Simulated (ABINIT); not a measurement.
Runs of ABINIT 10.8.3 (patched build) on TiPd. The structure is cubic, space group Pm-3m (No. 221). Conventional cell: a = 3.180 Å, b = 3.180 Å, c = 3.180 Å, α = 90.00°, β = 90.00°, γ = 90.00°. Pd (site symmetry m-3m) has 8 Ti at 2.75 Å as nearest neighbours. Ti (site symmetry m-3m) has 8 Pd at 2.75 Å as nearest neighbours. 

```csv
task,level,potentials or basis,k mesh,cutoff (eV),fine-grid cutoff,mesh quality,gap on the mesh (eV),pressure (GPa)
band structure,LDA,JTH PAW LDA v2.0,8 × 8 × 8,626,1224.51 eV,not flagged,none,-11.2
single point,LDA,JTH PAW LDA v2.0,3 × 3 × 3,626,1224.51 eV,coarse,none,(b)
single point,LDA,JTH PAW LDA v2.0,10 × 10 × 10,626,1224.51 eV,not flagged,none,-11.2
band structure,PBEsol,JTH PAW PBE v2.0,8 × 8 × 8,626,1224.51 eV,not flagged,none,-6.5
band structure,SOGGA,JTH PAW PBE v2.0,8 × 8 × 8,626,1224.51 eV,not flagged,none,-7.8
band structure,PBE,SG15 NC PBE v1.2,8 × 8 × 8,1143,-,not flagged,none,-0.5
band structure,LDA-PZ,JTH PAW LDA v2.0,8 × 8 × 8,626,1224.51 eV,not flagged,none,(a)
```

Alike in all rows: no spin polarisation; cell as given; smearing fermi-dirac 0.05 eV.

Q: Fill in the values left out.

A: (a) -11.1; (b) -12.4.

Caveats: some runs use coarse meshes; the PAW data sets were made with another functional, which shifts forces and pressure a little (some runs).

A k mesh can miss the band edges, and the runs leave out spin-orbit coupling on Pd.

A gap of «none» marks a metal or a gap under the smearing width.

Wall time of the runs with 2 atoms in the input: LDA single point (2 runs), 6.7 to 75 s each; LDA band structure, 81 s; PBEsol band structure, 90 s; SOGGA band structure, 1.8 min; PBE band structure, 2.1 min; LDA-PZ band structure, 2.2 min. They ran on one thread of Arm Neoverse V1. Launch command: `abinit run.abi > log 2>&1`. Each time covers all that its run computed. The hosts were shared with other jobs, which can slow a run.
